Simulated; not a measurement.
# Cs2SbBr6: one candidate structure, part 2 of 3

Where does Cs2SbBr6 go from the start given, structure listed in a database for this formula (Fm-3m, No. 225)?

DFT PBE, scalar-relativistic, plane waves, PAW. The steps go on from the part before.

### 3 Relaxing cell and atoms

Input file input.yaml:

```yaml
crystal:
  lattice:
    - [0.0, 5.48940287, 5.48940287]
    - [5.48940287, 0.0, 5.48940287]
    - [5.48940287, 5.48940287, 0.0]
  atoms:
    - { symbol: Cs, position: [0.75, 0.75, 0.75] }
    - { symbol: Cs, position: [0.25, 0.25, 0.25] }
    - { symbol: Sb, position: [0.5, 0.5, 0.5] }
    - { symbol: Br, position: [0.25445906, 0.25445906, 0.74554094] }
    - { symbol: Br, position: [0.74554094, 0.74554094, 0.25445906] }
    - { symbol: Br, position: [0.74554094, 0.25445906, 0.74554094] }
    - { symbol: Br, position: [0.25445906, 0.74554094, 0.25445906] }
    - { symbol: Br, position: [0.74554094, 0.25445906, 0.25445906] }
    - { symbol: Br, position: [0.25445906, 0.74554094, 0.74554094] }
basis:
  ecutwfc: 420
kpoints:
  mp_grid: { grid: [6, 6, 6] }
hamiltonian:
  xc: pbe
scf:
  occupations: { method: gaussian, width: 0.1 }
output:
  forces: true
  stress: true
  eigenvalues: true
relax:
  adjacent_minimum: "off"
  f_tol: 0.01
  max_steps: 80
  cell: { stress_tol: 0.05 }
```

On the command line:

```
dft run input.yaml --threads 1 --pin off --max-ram 2560MiB --backend cpu --events-out ev --progress --plain --runs-dir out
```

Log:

```text
Warning: RAYON_NUM_THREADS=1 ignored (pool sized by the plan → 1); use --threads N
Engine: dft, x86_64-unknown-linux-gnu
Pseudopotentials: kind: paw
Pseudopotential: Cs, paw, valence charge 9, recommended cutoff 420 eV (normal), Cs.paw
Pseudopotential: Sb, paw, valence charge 15, recommended cutoff 420 eV (normal), Sb.paw
Pseudopotential: Br, paw, valence charge 7, recommended cutoff 420 eV (normal), Br.paw
Functional definition: PBE
  parameter kappa = 0.804
  parameter beta = 0.06672455060314922
  exchange = pbe_x(kappa = kappa, mu = beta*pi^2/3)
  correlation = pbe_c(beta = beta)
Crystal: 9 atoms, lattice volume = 330.830 Å³
Basis set: ecut = 420 eV, 6423 PW (Γ), exchange–correlation on 108×108×108 points (8 copies of the dense FFT grid, shifted against one another)
Bands: 47, of which v1, the nominal top of the filled ones, is band 38 counted from 1 (37 counted from 0)
Symmetry: 48 space group operations
Space group: Fm-3m (ITA 225), of the structure as read, at distance tolerance 6.9e-5 Å
k-points: 16 of 216
Non-local potential: Cs, projectors of the file, l = 0: 3, l = 1: 2, l = 2: 2, l = 3: 2
Non-local potential: Sb, projectors of the file, l = 0: 2, l = 1: 2, l = 2: 2, l = 3: 2
Non-local potential: Br, projectors of the file, l = 0: 2, l = 1: 2, l = 2: 2
PAW form: soft (Blöchl's): semilocal exchange-correlation on the pseudo side does not see the compensation charge
PAW one-centre angular grid: Cs, 194 points (default); XC on 64 Gauss nodes
PAW one-centre angular grid: Sb, 590 points (default); XC on 64 Gauss nodes
PAW one-centre angular grid: Br, 110 points (default); XC on 64 Gauss nodes
Initial density: superposition of atomic densities (neutral atoms: chi_scale 0, normalization atom), corrected by the library's trained network
Initial wavefunctions: pseudopotential atomic-orbital guess
Functional: x = pbe(κ = 0.804, μ = 0.2195149727645171), c = pbe(β = 0.06672455060314922)
SCF iter   1: F=—  HF=-34535.509984 eV  |F-HF|=—  |Δ(HF+E_count)|=         —  Δρ=1.86e-3  dr2=1.21e-2  ethr=1.77e-3  ⟨swp⟩=13.1  Hψ=4551  notcnv=0
preconditioner: auto → LDOS  [metal: Δε(μ)=0.052 eV  Ē_g=10.595 eV  σ=0.100 eV  W_gap=0.28  n_scr=58 (ndim 8)  ℏωp=15.9 eV  f_vac=0.024  D(μ)=4.46/eV (n_scr^D=14)  β→1.0]
SCF iter   2: F=—  HF=-34535.511624 eV  |F-HF|=—  |Δ(HF+E_count)|=   1.64e-3  Δρ=6.36e-4  dr2=1.56e-3  ethr=1.61e-5  ⟨swp⟩=2.8  Hψ=1586  notcnv=0
SCF iter   3: F=—  HF=-34535.511329 eV  |F-HF|=—  |Δ(HF+E_count)|=   2.95e-4  Δρ=2.68e-4  dr2=4.53e-4  ethr=2.08e-6  ⟨swp⟩=2.0  Hψ=1309  notcnv=0
SCF iter   4: F=—  HF=-34535.511259 eV  |F-HF|=—  |Δ(HF+E_count)|=   6.95e-5  Δρ=1.13e-4  dr2=7.96e-5  ethr=6.04e-7  ⟨swp⟩=2.0  Hψ=1309  notcnv=0
SCF iter   5: F=—  HF=-34535.511182 eV  |F-HF|=—  |Δ(HF+E_count)|=   7.75e-5  Δρ=5.75e-5  dr2=3.28e-5  ethr=1.06e-7  ⟨swp⟩=3.0  Hψ=1412  notcnv=0
SCF iter   6: F=—  HF=-34535.511174 eV  |F-HF|=—  |Δ(HF+E_count)|=   8.04e-6  Δρ=2.80e-5  dr2=3.36e-6  ethr=4.37e-8  ⟨swp⟩=2.2  Hψ=1009  notcnv=0
SCF iter   7: F=—  HF=-34535.511173 eV  |F-HF|=—  |Δ(HF+E_count)|=   7.75e-7  Δρ=7.16e-6  dr2=1.62e-7  ethr=4.47e-9  ⟨swp⟩=2.1  Hψ=1087  notcnv=0
SCF iter   8: F=-34535.511173 eV  HF=-34535.511173 eV  |F-HF|=3.24e-9  |Δ(HF+E_count)|=   1.76e-8  Δρ=1.80e-6  dr2=7.99e-9  ethr=1.33e-10  ⟨swp⟩=13.9  Hψ=3888  notcnv=0
SCF 1 converged in 8 iterations: F = -34535.511173 eV  dr2 = 7.99e-9
relax step   1: F+E_penalty+E_count = -34535.51117287 eV  Δ(F+E_penalty+E_count) = +0.000e0 eV  max|allowed force component| = 1.417e-1 eV/Å  Δτ_max = 0.0000 Å  P = +1.016 GPa  Ω = 330.830 Å³  (8 SCF iters, dr2 threshold 1.00e-7 eV, accepted)
Crystal: 9 atoms, lattice volume = 341.323 Å³
Basis set: ecut = 420 eV, 6615 PW (Γ), exchange–correlation on 108×108×108 points (8 copies of the dense FFT grid, shifted against one another)
Initial density: handed on by an earlier stage of this run
Initial wavefunctions: those handed on with the density
iter 1 solved again at ethr=6.65e-6 eV; its pass at ethr=3.10e-3 eV (dr2=4.99e-3 eV) is discarded
SCF iter   1: F=—  HF=-34535.554144 eV  |F-HF|=—  |Δ(HF+E_count)|=         —  Δρ=6.65e-4  dr2=4.91e-3  ethr=6.65e-6  ⟨swp⟩=2.6  Hψ=4381  notcnv=0
preconditioner: auto → LDOS  [metal: Δε(μ)=0.049 eV  Ē_g=10.514 eV  σ=0.100 eV  W_gap=0.27  n_scr=58 (ndim 8)  ℏωp=15.7 eV  f_vac=0.030  D(μ)=4.71/eV (n_scr^D=14)  β→1.0]
SCF iter   2: F=—  HF=-34535.552514 eV  |F-HF|=—  |Δ(HF+E_count)|=   1.63e-3  Δρ=4.44e-4  dr2=9.95e-4  ethr=6.55e-6  ⟨swp⟩=2.0  Hψ=1275  notcnv=0
SCF iter   3: F=—  HF=-34535.552145 eV  |F-HF|=—  |Δ(HF+E_count)|=   3.69e-4  Δρ=1.24e-4  dr2=1.48e-4  ethr=1.33e-6  ⟨swp⟩=2.0  Hψ=1274  notcnv=0
SCF iter   4: F=—  HF=-34535.552061 eV  |F-HF|=—  |Δ(HF+E_count)|=   8.38e-5  Δρ=7.27e-5  dr2=3.18e-5  ethr=1.98e-7  ⟨swp⟩=2.3  Hψ=1096  notcnv=0
SCF iter   5: F=—  HF=-34535.552056 eV  |F-HF|=—  |Δ(HF+E_count)|=   5.13e-6  Δρ=4.80e-5  dr2=1.53e-5  ethr=4.24e-8  ⟨swp⟩=2.0  Hψ=1333  notcnv=0
SCF iter   6: F=—  HF=-34535.552052 eV  |F-HF|=—  |Δ(HF+E_count)|=   3.18e-6  Δρ=1.62e-5  dr2=1.39e-6  ethr=2.04e-8  ⟨swp⟩=2.0  Hψ=987  notcnv=0
SCF iter   7: F=-34535.552052 eV  HF=-34535.552052 eV  |F-HF|=4.45e-8  |Δ(HF+E_count)|=   3.12e-7  Δρ=3.54e-6  dr2=7.09e-8  ethr=1.20e-9  ⟨swp⟩=8.6  Hψ=3388  notcnv=0
SCF 2 converged in 7 iterations: F = -34535.552052 eV  dr2 = 7.09e-8
relax step   2: F+E_penalty+E_count = -34535.55205203 eV  Δ(F+E_penalty+E_count) = -4.088e-2 eV  max|allowed force component| = 6.867e-3 eV/Å  Δτ_max = 0.0068 Å  P = +0.364 GPa  Ω = 341.323 Å³  energy of the carried Pulay correction = -6.873e-4 eV  (7 SCF iters, dr2 threshold 9.00e-7 eV, accepted)
Crystal: 9 atoms, lattice volume = 353.590 Å³
Basis set: ecut = 420 eV, 6855 PW (Γ), exchange–correlation on 108×108×108 points (8 copies of the dense FFT grid, shifted against one another)
iter 1 solved again at ethr=1.30e-5 eV; its pass at ethr=3.10e-3 eV (dr2=9.72e-3 eV) is discarded
SCF iter   1: F=—  HF=-34535.569007 eV  |F-HF|=—  |Δ(HF+E_count)|=         —  Δρ=1.27e-3  dr2=9.79e-3  ethr=1.30e-5  ⟨swp⟩=3.0  Hψ=4405  notcnv=0
preconditioner: auto → LDOS  [metal: Δε(μ)=0.047 eV  Ē_g=10.468 eV  σ=0.100 eV  W_gap=0.26  n_scr=58 (ndim 8)  ℏωp=15.4 eV  f_vac=0.037  D(μ)=5.05/eV (n_scr^D=26)  β→1.0]
SCF iter   2: F=—  HF=-34535.565499 eV  |F-HF|=—  |Δ(HF+E_count)|=   3.51e-3  Δρ=5.43e-4  dr2=1.58e-3  ethr=1.30e-5  ⟨swp⟩=2.6  Hψ=1208  notcnv=0
SCF iter   3: F=—  HF=-34535.565017 eV  |F-HF|=—  |Δ(HF+E_count)|=   4.82e-4  Δρ=1.74e-4  dr2=2.46e-4  ethr=2.11e-6  ⟨swp⟩=2.0  Hψ=1275  notcnv=0
SCF iter   4: F=—  HF=-34535.564929 eV  |F-HF|=—  |Δ(HF+E_count)|=   8.75e-5  Δρ=8.17e-5  dr2=4.70e-5  ethr=3.28e-7  ⟨swp⟩=2.4  Hψ=1280  notcnv=0
SCF iter   5: F=—  HF=-34535.564924 eV  |F-HF|=—  |Δ(HF+E_count)|=   5.35e-6  Δρ=5.51e-5  dr2=2.02e-5  ethr=6.26e-8  ⟨swp⟩=2.0  Hψ=1230  notcnv=0
SCF iter   6: F=—  HF=-34535.564920 eV  |F-HF|=—  |Δ(HF+E_count)|=   3.71e-6  Δρ=2.36e-5  dr2=3.07e-6  ethr=2.70e-8  ⟨swp⟩=2.0  Hψ=919  notcnv=0
SCF iter   7: F=-34535.564919 eV  HF=-34535.564919 eV  |F-HF|=1.99e-7  |Δ(HF+E_count)|=   7.86e-7  Δρ=5.42e-6  dr2=2.38e-7  ethr=4.43e-10  ⟨swp⟩=9.7  Hψ=4032  notcnv=0
SCF 3 converged in 7 iterations: F = -34535.564919 eV  dr2 = 2.38e-7
relax step   3: F+E_penalty+E_count = -34535.56491913 eV  Δ(F+E_penalty+E_count) = -1.287e-2 eV  max|allowed force component| = 2.190e-2 eV/Å  Δτ_max = 0.0295 Å  P = +0.074 GPa  Ω = 353.590 Å³  energy of the carried Pulay correction = -1.464e-3 eV  (7 SCF iters, dr2 threshold 3.32e-7 eV, accepted)
Crystal: 9 atoms, lattice volume = 354.655 Å³
Basis set: ecut = 420 eV, 6879 PW (Γ), exchange–correlation on 108×108×108 points (8 copies of the dense FFT grid, shifted against one another)
iter 1 solved again at ethr=7.61e-8 eV; its pass at ethr=3.10e-3 eV (dr2=5.71e-5 eV) is discarded
SCF iter   1: F=—  HF=-34535.565215 eV  |F-HF|=—  |Δ(HF+E_count)|=         —  Δρ=6.30e-5  dr2=3.56e-5  ethr=7.61e-8  ⟨swp⟩=3.0  Hψ=4144  notcnv=0
preconditioner: auto → LDOS  [metal: Δε(μ)=0.047 eV  Ē_g=10.447 eV  σ=0.100 eV  W_gap=0.25  n_scr=58 (ndim 8)  ℏωp=15.4 eV  f_vac=0.035  D(μ)=5.08/eV (n_scr^D=26)  β→1.0]
SCF iter   2: F=—  HF=-34535.565212 eV  |F-HF|=—  |Δ(HF+E_count)|=   3.24e-6  Δρ=4.00e-5  dr2=7.83e-6  ethr=4.75e-8  ⟨swp⟩=2.0  Hψ=1275  notcnv=0
SCF iter   3: F=—  HF=-34535.565144 eV  |F-HF|=—  |Δ(HF+E_count)|=   6.80e-5  Δρ=1.19e-5  dr2=1.46e-6  ethr=1.04e-8  ⟨swp⟩=2.0  Hψ=1267  notcnv=0
SCF iter   4: F=—  HF=-34535.565143 eV  |F-HF|=—  |Δ(HF+E_count)|=   2.29e-7  Δρ=8.52e-6  dr2=4.55e-7  ethr=1.94e-9  ⟨swp⟩=2.1  Hψ=1131  notcnv=0
SCF iter   5: F=—  HF=-34535.565143 eV  |F-HF|=—  |Δ(HF+E_count)|=   9.44e-8  Δρ=5.00e-6  dr2=1.92e-7  ethr=6.07e-10  ⟨swp⟩=2.0  Hψ=1305  notcnv=0
SCF iter   6: F=-34535.565143 eV  HF=-34535.565143 eV  |F-HF|=4.13e-9  |Δ(HF+E_count)|=   4.25e-8  Δρ=1.16e-6  dr2=7.00e-9  ethr=4.00e-11  ⟨swp⟩=5.3  Hψ=3259  notcnv=0
SCF 4 converged in 6 iterations: F = -34535.565143 eV  dr2 = 7.00e-9
relax step   4: F+E_penalty+E_count = -34535.56514332 eV  Δ(F+E_penalty+E_count) = -2.242e-4 eV  max|allowed force component| = 1.836e-3 eV/Å  Δτ_max = 0.0008 Å  P = -0.002 GPa  Ω = 354.655 Å³  energy of the carried Pulay correction = -1.530e-3 eV  (6 SCF iters, dr2 threshold 3.00e-8 eV, accepted)
Initial wavefunctions: pseudopotential atomic-orbital guess (no wavefunctions were taken with the density)
iter 1 solved again at ethr=2.09e-6 eV; its pass at ethr=3.10e-3 eV (dr2=1.57e-3 eV) is discarded
SCF iter   1: F=—  HF=-34535.566458 eV  |F-HF|=—  |Δ(HF+E_count)|=         —  Δρ=3.20e-5  dr2=6.11e-7  ethr=2.09e-6  ⟨swp⟩=3.0  Hψ=6394  notcnv=0
eigensolver tolerance schedule: the retry pair's looser diagonalisation over-reported the residual by 2565.68 of it (diagonalisation noise at an unbounded share of the residual, at the tolerance the schedule requests for it); recorded, not acted on — ethr = c·dr2/N_el stays at c = 1.0e-1
SCF iter   2: F=—  HF=-34535.566408 eV  |F-HF|=—  |Δ(HF+E_count)|=   4.97e-5  Δρ=8.85e-6  dr2=1.97e-7  ethr=8.15e-10  ⟨swp⟩=3.1  Hψ=1827  notcnv=0
SCF iter   3: F=—  HF=-34535.566408 eV  |F-HF|=—  |Δ(HF+E_count)|=   1.26e-7  Δρ=2.31e-6  dr2=6.49e-9  ethr=2.63e-10  ⟨swp⟩=2.2  Hψ=1348  notcnv=0
SCF iter   4: F=—  HF=-34535.566408 eV  |F-HF|=—  |Δ(HF+E_count)|=   6.39e-9  Δρ=3.43e-7  dr2=7.03e-10  ethr=8.65e-12  ⟨swp⟩=2.0  Hψ=1356  notcnv=0
SCF iter   5: F=—  HF=-34535.566408 eV  |F-HF|=—  |Δ(HF+E_count)|=  8.73e-11  Δρ=1.75e-7  dr2=1.58e-10  ethr=1.00e-12  ⟨swp⟩=9.7  Hψ=3634  notcnv=0
SCF iter   6: F=-34535.566408 eV  HF=-34535.566408 eV  |F-HF|=3.64e-11  |Δ(HF+E_count)|=  1.46e-11  Δρ=8.97e-8  dr2=3.96e-11  ethr=1.00e-12  ⟨swp⟩=4.0  Hψ=2450  notcnv=0
SCF 5 converged in 6 iterations: F = -34535.566408 eV  dr2 = 3.96e-11
relax step   5: F+E_penalty+E_count = -34535.56640797 eV  Δ(F+E_penalty+E_count) = -1.265e-3 eV  max|allowed force component| = 2.146e-3 eV/Å  Δτ_max = 0.0000 Å  P = -0.006 GPa  Ω = 354.655 Å³  stress off target by 5.66e-3 GPa  SCF on the basis re-selected at this cell (its energy is not comparable with the rows above)  (6 SCF iters)
basis re-selected at this cell: Δ(F+E_penalty+E_count) = -1.265e-3 eV, ΔP = -0.004 GPa vs the last step (what re-selecting the basis moved, of the pressure what is left beyond the Pulay correction that the steps carried, after the strain that the cell walked since its last selection, with what the two solves' SCF thresholds leave and, on support functions, any second-order correction that the steps lacked; it is no measure of the basis error at this ecutwfc). This SCF's stress stands 5.66e-3 GPa from its target on what of the cell is left free (relax.cell.stress_tol is 5.00e-2 GPa) and its largest allowed force component is 2.15e-3 eV/Å (relax.f_tol is 1.00e-2 eV/Å): within both
SCF converged after 6 iterations
Free energy (F): -34535.566408 eV
Harris-Foulkes:  -34535.566408 eV  (|F-HF|=3.64e-11)
Internal energy: -34535.541010 eV  (E = F + TS)
E sigma→0 (E₀):  -34535.553709 eV
Entropy (-TS):   -0.025398 eV (-2.822 meV/atom)
Fermi energy:    2.848927 eV
--- Per-component energies (eV) ---
  E_band       = -508.719613
  E_kinetic    = 1287.643480
  E_local      = -4559.949392  (includes V_loc(G=0)·N_el)
  E_nonlocal   = 844.386365
  E_hartree    = 1746.223792
  E_xc         = -2071.718315
  E_vxc        = -967.336045  (∫ρ·V_xc dr)
  E_paw        = -28189.183400  (= ΣΔE_a)
  E_vpaw       = -605.911764  (= ΣTr[D̂ρ^β])
  E_aug_tail   = -0.000005  (compensation charges beyond the density's cutoff)
  E_ewald      = -3592.943532
  E_smearing   = -0.025398  (= −TS)
  E_closure    = 0.000000  (closes the sum)
  Σ components = -34535.566408   (vs F -34535.566408, Δ=0.00e0)
--- Forces (eV/Å), atoms counted from 1 ---
  atom   1  Cs     0.00000000     0.00000000     0.00000000
  atom   2  Cs     0.00000000    -0.00000000     0.00000000
  atom   3  Sb     0.00000000    -0.00000000     0.00000000
  atom   4  Br    -0.00000000    -0.00000000     0.00214587
  atom   5  Br     0.00000000     0.00000000    -0.00214587
  atom   6  Br     0.00000000    -0.00214587     0.00000000
  atom   7  Br    -0.00000000     0.00214587    -0.00000000
  atom   8  Br     0.00214587    -0.00000000    -0.00000000
  atom   9  Br    -0.00214587     0.00000000     0.00000000
  max |Σ_I F_I| component: 7.81e-18 eV/Å
--- Stress (GPa, compression-positive) ---
       -0.005656      -0.000000      -0.000000
       -0.000000      -0.005656      -0.000000
       -0.000000      -0.000000      -0.005656
  P = ⅓ Tr σ = -0.0057 GPa (-0.057 kbar)
--- Band table (eV; the first three rows and the last of 16) ---
  k-point 0: bands = ["-26.6828", "-26.6828", "-26.6722", "-26.6722", "-26.6722", "-17.6084", "-17.6021", "-11.7125", "-11.0945", "-11.0945", "-11.0945", "-10.8631", "-10.8631", "-6.0279", "-4.5073", "-4.5073", "-4.5073", "-4.4434", "-4.4434", "-4.4434", "-1.1940", "-1.1940", "-1.1940", "0.4454", "0.4454", "0.4454", "1.1809", "1.1809", "1.3221", "1.3221", "1.3221", "1.5343", "1.5343", "1.5343", "1.9345", "1.9345", "1.9345", "2.0961", "6.0167", "6.0167", "6.0167", "6.9096", "7.7181", "7.7181", "8.4270", "8.5305", "8.5305"]
  k-point 1: bands = ["-26.6828", "-26.6828", "-26.6722", "-26.6722", "-26.6722", "-17.6079", "-17.6024", "-11.7006", "-11.1148", "-11.0870", "-11.0870", "-10.8723", "-10.8723", "-6.0069", "-4.4980", "-4.4980", "-4.4852", "-4.4421", "-4.4421", "-4.4304", "-1.2542", "-1.1463", "-1.1463", "0.4155", "0.4727", "0.4727", "1.0922", "1.0922", "1.2550", "1.2550", "1.3032", "1.3550", "1.5358", "1.5358", "1.8609", "1.8609", "1.8928", "2.3219", "5.9263", "6.1909", "6.1909", "7.1546", "7.8836", "7.8836", "8.5085", "8.6873", "8.6873"]
  k-point 2: bands = ["-26.6828", "-26.6828", "-26.6722", "-26.6722", "-26.6722", "-17.6066", "-17.6034", "-11.6742", "-11.1578", "-11.0696", "-11.0696", "-10.8928", "-10.8928", "-5.9646", "-4.4760", "-4.4760", "-4.4429", "-4.4429", "-4.4376", "-4.4065", "-1.3679", "-1.0378", "-1.0378", "0.3694", "0.5385", "0.5385", "0.9115", "0.9115", "0.9670", "1.0904", "1.0904", "1.4426", "1.5413", "1.5413", "1.7409", "1.7409", "1.7878", "2.6521", "5.7303", "6.5359", "6.5359", "7.7197", "8.2601", "8.2601", "8.4950", "8.9682", "8.9682"]
  k-point 15: bands = ["-26.6828", "-26.6828", "-26.6722", "-26.6722", "-26.6722", "-17.6053", "-17.6043", "-11.6429", "-11.1196", "-11.1013", "-11.0997", "-10.9420", "-10.8778", "-5.9155", "-4.4447", "-4.4425", "-4.4266", "-4.4190", "-4.4126", "-4.4024", "-1.1608", "-1.1177", "-1.0637", "0.2451", "0.5029", "0.5214", "0.8021", "0.8847", "1.0410", "1.1013", "1.1320", "1.2918", "1.3039", "1.3236", "1.3613", "1.5416", "1.8099", "3.0044", "6.3451", "6.4643", "6.5970", "8.6787", "9.0423", "9.0445", "9.1861", "9.1904", "9.3284"]
--- Relaxed structure (4 steps of the walk, 4 accepted, 1 SCFs on fresh bases) ---
  F+E_penalty+E_count = -34535.56640797 eV   max|allowed force component| = 2.146e-3 eV/Å   (the final SCF, on the basis selected at the relaxed cell)
  cell:  # Å, volume = 354.6552 Å³
    - [-1.8797145890103888e-33, 5.618134178161486, 5.618134178161486]
    - [5.618134178161486, -1.5739922670366533e-33, 5.618134178161486]
    - [5.618134178161486, 5.618134178161486, 2.038148813158237e-34]
  atoms:
    - { symbol: Cs, position: [0.75, 0.75, 0.75] }
    - { symbol: Cs, position: [0.25, 0.25, 0.25] }
    - { symbol: Sb, position: [0.5, 0.5, 0.5] }
    - { symbol: Br, position: [0.2576956882376777, 0.2576956882376777, 0.7423043117623223] }
    - { symbol: Br, position: [0.7423043117623221, 0.7423043117623221, 0.25769568823767786] }
    - { symbol: Br, position: [0.7423043117623221, 0.25769568823767786, 0.742304311762322] }
    - { symbol: Br, position: [0.2576956882376777, 0.7423043117623223, 0.25769568823767774] }
    - { symbol: Br, position: [0.7423043117623223, 0.2576956882376777, 0.25769568823767774] }
    - { symbol: Br, position: [0.25769568823767786, 0.7423043117623221, 0.742304311762322] }
```

Run time: 92 s. Hardware: 1 thread of Intel Xeon Platinum 8259CL at 2.50GHz (Skylake/Cascade Lake), shared host; peak memory 0.74 GiB.

The steps of the relaxation:

```
step  E - E(step 1) (eV/cell)  largest force component (eV/Å)  pressure (GPa)  volume (Å³)
   1                   0.0000                          0.1417            1.02       330.83
   2                  -0.0409                          0.0069            0.36       341.32
   3                  -0.0537                          0.0219            0.07       353.59
   4                  -0.0540                          0.0018            0.00       354.66
   5                  -0.0552                          0.0021           -0.01       354.66
```

Step 1 is the start. Step 5 repeats the geometry before it on a plane-wave basis chosen anew for that cell, so its energy need not be comparable with the rows above.

Lengths and angles in the start's conventional setting:

|  | before | after | change |
| --- | --- | --- | --- |
| a (Å) | 10.979 | 11.236 | +2.3 % |
| b (Å) | 10.979 | 11.236 | +2.3 % |
| c (Å) | 10.979 | 11.236 | +2.3 % |
| volume (Å³/atom) | 36.76 | 39.41 | +7.2 % |
| shortest distance (Å) | 2.696 | 2.723 | +1.0 % |
| space group (0.01 Å) | Fm-3m | Fm-3m | same |

The run keeps the 48 symmetry operations of the start, so it could not have lowered the symmetry.

(Part 2 of 3 ends here.)
